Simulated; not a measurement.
**In2Au (Fm-3m): equation of state**

An exercise on one series of results from a longer session: the logs are not shown, and one member is left open.

Method: DFT r²SCAN, scalar-relativistic, plane waves, PAW.

2 further runs of the same task are left out: 2 that didn't finish. Runs told in other sessions of the task aren't counted.

## The structure to begin with

It takes space group Fm-3m (No. 225, cubic). The conventional cell has a = 6.565 Å, b = 6.565 Å, c = 6.565 Å, α = 90.00°, β = 90.00°, γ = 90.00°. In (site symmetry -43m) has 4 Au at 2.84 Å in its first shell of neighbours. Around Au (site symmetry m-3m) lie 8 In at 2.84 Å.

Structure file:

```xyz
3
Lattice="0.0000 3.2824 3.2824 3.2824 0.0000 3.2824 3.2824 3.2824 0.0000" Properties=species:S:1:pos:R:3 pbc="T T T"
In    1.6412    1.6412    1.6412
In    4.9236    4.9236    4.9236
Au    0.0000    0.0000    0.0000
```

An earlier run at r²SCAN left this cell at 23.577 Å³/atom and -0.03 GPa (10×10×10 mesh).

Volume factors to run: 0.980, 1.020, 0.960, 1.040, 1.070.

The first run:

input.yaml reads:

```yaml
crystal:
  lattice:
    - [0.0, 3.2603891095, 3.2603891095]
    - [3.2603891095, 0.0, 3.2603891095]
    - [3.2603891095, 3.2603891095, 0.0]
  atoms:
    - { symbol: In, position: [0.25, 0.25, 0.25] }
    - { symbol: In, position: [0.75, 0.75, 0.75] }
    - { symbol: Au, position: [0.0, 0.0, 0.0] }
basis:
  ecutwfc: 500
  ecutrho_ratio: 4
kpoints:
  mp_grid: { grid: [10, 10, 10] }
hamiltonian:
  xc: r2scan
scf:
  occupations: { method: gaussian, width: 0.05 }
output:
  forces: true
  stress: true
  eigenvalues: true
```

Command:

```console
> dft run input.yaml --threads 4 --pin off --max-ram 7168MiB --backend cpu --events-out ev --progress --plain --runs-dir out
```

Among the steps run: Scaling the volume by 0.980; Volume × 1.020; At 0.960 of the relaxed volume; At 1.040 of the relaxed volume; Scaling the volume by 1.070.

One of the session's tables, all rows but one given; the rest of the session is left out.

It belongs to the step «The fit». 

| volume (Å³/atom) | energy (meV/atom) | pressure (GPa) |
| --- | --- | --- |
| 22.634 | 8.99 | 3.25 |
| 23.106 | ? | ? |
| 23.577 | 0.00 | -0.03 |
| 24.049 | 1.97 | -1.28 |
| 24.520 | 7.36 | -2.36 |
| 25.228 | 20.46 | -3.65 |

Q: Estimate the row for volume (Å³/atom) = 23.106 from the others.

Worked estimate for «energy (meV/atom)». A straight line through the neighbours (22.634, 8.99) and (23.577, 0.00) gives 8.99 + (0.00 − 8.99) × (23.106 − 22.634) / (23.577 − 22.634) = 4.49; a parabola fitted to 3 rows on both sides gives 2.34.

The run gave: energy (meV/atom): 2.05; pressure (GPa): 1.53. In «energy (meV/atom)» the line misses by +2.44 and the parabola by +0.29.

Timing: 6 of the runs behind this (r2SCAN single point; inputs of 3 atoms) needed 3.4 to 18 s of wall time each (median 3.6 s), on 4 threads of Arm Neoverse V2. The hosts were shared, so the times are rough. The program was a development build.
